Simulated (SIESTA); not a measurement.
Runs of SIESTA 5.4.2 on SrNbO3. The structure is cubic, space group Pm-3m (No. 221). The conventional cell has a = 4.070 Å, b = 4.070 Å, c = 4.070 Å, α = 90.00°, β = 90.00°, γ = 90.00°. Nb (site symmetry m-3m) has 6 O at 2.03 Å as nearest neighbours. Sr (site symmetry m-3m) has 12 O at 2.88 Å as nearest neighbours. Around O (site symmetry 4/mmm) lie 2 Nb at 2.03 Å. The cell comes from a database or a generator and needn't be the stable form of this composition.

```csv
task,level,potentials or basis,k mesh,gap on the mesh (eV),pressure (GPa),V0 of scaled cells (Å³/atom),B0 (GPa)
equation of state,PBEsol,"PseudoDojo 0.4 standard (PBEsol files), DZP (energy shift 0.003 Ry; two zetas on semicore shells; d shell added on Sr)",7 × 7 × 7,-,-,(a),185
band structure,LDA,"PseudoDojo 0.4 standard (LDA files), DZP (energy shift 0.003 Ry; two zetas on semicore shells; d shell added on Sr)",7 × 7 × 7,none,(b),-,-
single point,PBEsol,"PseudoDojo 0.4 standard (PBEsol files), DZP (energy shift 0.003 Ry; two zetas on semicore shells; d shell added on Sr)",7 × 7 × 7,none,-3.2,-,-
equation of state,LDA,"PseudoDojo 0.4 standard (LDA files), DZP (energy shift 0.003 Ry; two zetas on semicore shells; d shell added on Sr)",5 × 5 × 5,-,-,12.95,198
band structure,BLYP,"PseudoDojo 0.4 standard (PBE files), DZP (energy shift 0.003 Ry; two zetas on semicore shells; d shell added on Sr)",7 × 7 × 7,none,8.0,-,-
```

Alike in all rows: no spin polarisation; cell as given; smearing fermi-dirac 0.05 eV; grid cutoff 800 Ry; energy shift 0.003 Ry.

Problem. Fill in the values left out.

Solution. (a) 13.24; (b) -7.6.

Caveats: the basis of atomic orbitals isn't converged, which shifts pressures, moduli and gaps; an odd number of electrons without spin polarisation forces a metal (some runs); a magnetic or distorted state may lie lower (some runs); the potentials were made for another functional, which shifts forces and pressure (some runs).

A k mesh can miss the band edges, and the runs leave out spin-orbit coupling on Nb, Sr.

A gap of «none» marks a metal or a gap under the smearing width.

Not every run made on this cell is shown here.

Wall time of the runs with 5 atoms in the input: PBEsol single point, 2.1 min; LDA band structure, 4.6 min; BLYP band structure, 6.5 min; PBEsol equation of state, 14 min; LDA equation of state, 32 min. They ran on one thread of Arm Neoverse V1 or Intel Xeon at 2.5 GHz (Skylake/Cascade Lake). The times give a sense of scale, and aren't a controlled comparison. The hosts were shared with other jobs, which can slow a run.
